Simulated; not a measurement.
Ta2O5:

```
Ta O
1.0
     4.41862   -3.32676    0.00000
     4.41862    3.32676    0.00000
    -4.17589    0.00000    4.45973
Ta O
2 5
Direct
  0.79473 0.76807 0.88091
  0.23193 0.20527 0.11909
  0.01684 0.50278 0.03111
  0.10721 0.08208 0.27369
  0.91792 0.89279 0.72631
  0.49722 0.98316 0.96889
  0.54314 0.45686 0.50000
```

The cell comes from a database or a generator and needn't be the stable form of this composition.

Base run:

| Quantity | Value |
| --- | --- |
| Program | unnamed code |
| Functional | r2SCAN |
| Potentials or basis | built-in PAW |
| Cutoff | 500 eV |
| Density cutoff | 2000 eV |
| k mesh | 6 × 6 × 6 |
| Occupations | fermi-dirac, width 0.05 eV |
| Spin | no spin polarisation |
| Hubbard terms | Ta d U = 6.2 eV |

Its results: band gap on the k mesh 4.61 eV, indirect (least direct gap 4.75 eV); pressure -2.1 GPa; largest force 0.534 eV/Å.

**Question.** The run is repeated on the same cell with these changes: hubbard terms from Ta d U = 6.2 eV to none; hubbard projectors from ortho-atomic (the default) to none. What comes out?

**Answer.** Band gap on the k mesh 3.78 eV, indirect (least direct gap 3.91 eV); pressure -4.6 GPa; largest force 0.665 eV/Å.

The U term pushes filled and empty states of the shell apart.

Caveats: spin-orbit coupling is left out, which moves the levels of the heavy elements; the PAW data sets come from PBE, with cores solved anew for the run's functional, which leaves a small shift of forces and pressure.

Not every run made on this cell is shown here.

Wall time of the runs with 7 atoms in the input: r2SCAN+U band structure, 41 s; r2SCAN band structure, 53 s. They ran on 4 threads of Arm Neoverse V1. Launch command: `dft run input.yaml --threads 4 --pin off --max-ram 11264MiB --backend cpu --events-out ev --progress --plain --runs-dir out`. The times give a sense of scale, and aren't a controlled comparison. The hosts were shared, and the program was a development build.
